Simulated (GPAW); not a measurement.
The system is SnSe2.

```
Sn Se
1.0
     3.81100    0.00000    0.00000
    -1.90550    3.30042    0.00000
     0.00000    0.00000    6.13600
Sn Se
1 2
Direct
  0.00000 0.00000 0.00000
  0.66667 0.33333 0.75100
  0.33333 0.66667 0.24900
```

| Quantity | Value |
| --- | --- |
| Program | GPAW 26.7.0 |
| Task | relaxation of cell and atoms |
| Functional | rSCAN |
| Dispersion | D3(BJ) |
| Potentials or basis | GPAW PAW data sets (gpaw-data 1.2.1) |
| Cutoff | 600 eV |
| Basis | pw |
| k mesh | 6 × 6 × 3 |
| Occupations | fermi-dirac, width 0.05 eV |
| Spin | no spin polarisation |

At the start: pressure 2.0 GPa; volume 25.73 Å³/atom.

How do energy, volume and symmetry change on relaxing?

Over 6 steps the energy falls by 6.8 meV/atom and the volume is 26.10 Å³/atom (+1.5 %); space group P-3m1 (No. 164, to 0.05 Å).

Step by step:
```tsv
step	energy change (eV)	largest force (eV/Å)	pressure (GPa)	volume (Å³)
1	0.0000	0.4639	2.01	77.18
2	-0.0096	0.3375	1.40	77.54
3	-0.0202	0.0240	-0.08	78.43
4	-0.0202	0.0121	-0.12	78.44
5	-0.0203	0.0048	-0.13	78.40
6	-0.0204	0.0110	-0.09	78.31
```

Final structure:
```
CELL_PARAMETERS angstrom
3.82163 0.00000 0.00000
-1.91082 3.30963 0.00000
0.00000 0.00000 6.19140
ATOMIC_POSITIONS crystal
Sn 0.00000 0.00000 0.00000
Se 0.66667 0.33333 0.74658
Se 0.33333 0.66667 0.25342
```

Caveat: the real-space grid changes only in steps as the cell moves; the PAW data sets were made with another functional, which shifts forces and pressure a little.

The rSCAN+D3(BJ) cell relaxation behind this (3 atoms in its input) took 7.6 min on one thread of Arm Neoverse V2. The host was shared, so the time is rough.
